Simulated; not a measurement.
A plane-wave DFT run (scalar-relativistic PAW potentials unless the input names others): input and command.

```yaml
crystal:
  lattice:
    - [4.8615851677, 0.0, 0.0]
    - [0.0, 4.8615851677, 0.0]
    - [0.0, 0.0, 4.8615851677]
  atoms:
    - { symbol: Si, position: [0.0, -0.0188730468, 0.0] }
    - { symbol: Si, position: [0.5, 0.4811269532, 0.5] }
    - { symbol: Mo, position: [0.25, -0.0280920208, 0.5] }
    - { symbol: Mo, position: [0.5, 0.8117082679, 0.0] }
    - { symbol: Mo, position: [0.75, -0.0280920208, 0.5] }
    - { symbol: Mo, position: [0.5, 0.3117082679, 0.0] }
    - { symbol: Mo, position: [0.0, 0.4719079792, 0.75] }
    - { symbol: Mo, position: [0.0, 0.4719079792, 0.25] }
basis:
  ecutwfc: 420
kpoints:
  mp_grids: { grid: [8, 8, 8] }
hamiltonian:
  xc: pbesol
scf:
  occupations: { method: gaussian, width: 0.15 }
  max_iter: 60
output:
  forces: true
  eigenvalues: true
  stress: true
```

```bash
dft run input.yaml --threads 2 --pin off --max-ram 5120MiB --backend cpu --events-out ev --progress --plain --runs-dir out
```

Task: Will this input run?

Result: The program refuses it, because of a misspelt key (the key kpoints.mp_grid typed as mp_grids). With the key spelt rightly it is accepted.

Abridged log:
```
Error: YAML parse error: error: line 18 column 3: unknown field `mp_grids`, expected one of mp_grid, list, band_path, initial_grid, further_shifts
  --> <input>:18:3
   |
16 |   ecutwfc: 420
17 | kpoints:
18 |   mp_grids: { grid: [8, 8, 8] }
   |   ^ unknown field `mp_grids`, expected one of mp_grid, list, band_path, initial_grid, further_shifts
19 | hamiltonian:
20 |   xc: pbesol
   |
```